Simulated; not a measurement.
Runs of the program on MoS2. The structure is trigonal, space group R3m (No. 160). The conventional cell has a = 3.160 Å, b = 3.160 Å, c = 18.450 Å, α = 90.00°, β = 90.00°, γ = 120.00°. Mo (site symmetry 3m) is surrounded by 6 S at 2.39 Å. S (site symmetry 3m) has 3 Mo at 2.39 Å as nearest neighbours. S (site symmetry 3m) has 3 Mo at 2.39 Å as nearest neighbours. Measurements of this composition are mostly on another form, of space group No. 194.

| task | level | cell | points for each segment of the path | gap on the mesh (eV) | pressure (GPa) | relaxed volume (Å³/atom) | largest force (eV/Å) |
| --- | --- | --- | --- | --- | --- | --- | --- |
| relaxation of cell and atoms | HSE06 | relaxed | - | 2.02 | 0.0 | 20.74 | - |
| relaxation of cell and atoms | PBE0 | relaxed | - | 2.72 | 0.0 | (c) | - |
| band structure | HSE06 | as given | 4 | (a) | (b) | - | 0.09 |
| band structure | PBE0 | as given | 4 | 2.03 | 0.5 | - | 0.09 |

Alike in all rows: potentials or basis built-in PAW; no spin polarisation; k mesh 6 × 6 × 6; cutoff (eV) 420; smearing fermi-dirac 0.05 eV.

Problem. Fill in the values left out.

Solution. (a) 1.38; (b) 0.6; (c) 20.82.

Caveats: the PAW data sets come from PBE, with cores solved anew for the run's functional, which leaves a small shift of forces and pressure; the volume moved by over 15 % (some runs); the plane-wave basis is chosen anew once the cell has moved, so the energies of steps on either side of that aren't comparable (some runs); the thresholds are loose for stress (some runs).

A k mesh can miss the band edges, and the runs leave out spin-orbit coupling on Mo.

Wall times with 3 atoms in the input: HSE06 band structure, 1.8 min on one NVIDIA H100 GPU, with 2 threads; PBE0 cell relaxation, 4.4 min on one NVIDIA H100 GPU, with 2 threads; HSE06 cell relaxation, 4.8 min on one NVIDIA H100 GPU, with 2 threads; PBE0 band structure, 13 min on 2 threads. They ran on 2 threads of AMD EPYC (Zen 3) or AMD EPYC 7R13 (Zen 3), plus one NVIDIA H100 GPU for 3 of the runs. Each time covers all that its run computed. The hosts were shared with other jobs. The program was a development build.
